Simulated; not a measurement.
Theory: DFT PBEsol, scalar-relativistic, plane waves, PAW.

Cutoff 420 eV; k points 9×9×9 on the computed 4-atom cell (Γ-centred); Gaussian smearing, width 0.02 eV; no spin polarisation.

Structure with the computed forces (eV/Å) in the last three columns:

```xyz
4
Lattice="1.3878 0.7862 4.6229 -1.3836 0.7892 4.6212 0.0046 -1.5995 4.6262" Properties=species:S:1:pos:R:3:forces:R:3 pbc="T T T" pressure_GPa=9.31
Li    0.0092    0.0048    0.0124   -0.0190    0.0040    0.0320
Al   -0.0002   -0.0369    6.9463    0.0430    0.4070   -0.4480
O    -0.0138   -0.0203    3.3122    0.1380    0.0720    0.4750
O     0.0180    0.0162   10.5345   -0.1620   -0.4830   -0.0590
```

Stress tensor (GPa, compression positive):

```
 8.04  0.48  1.07
 0.48 10.52  2.51
 1.07  2.51  9.37
```

Cost: the PBEsol single point behind this (4 atoms in its input) took 24 s (wall time) on one thread (processor not recorded). The program was a development build.
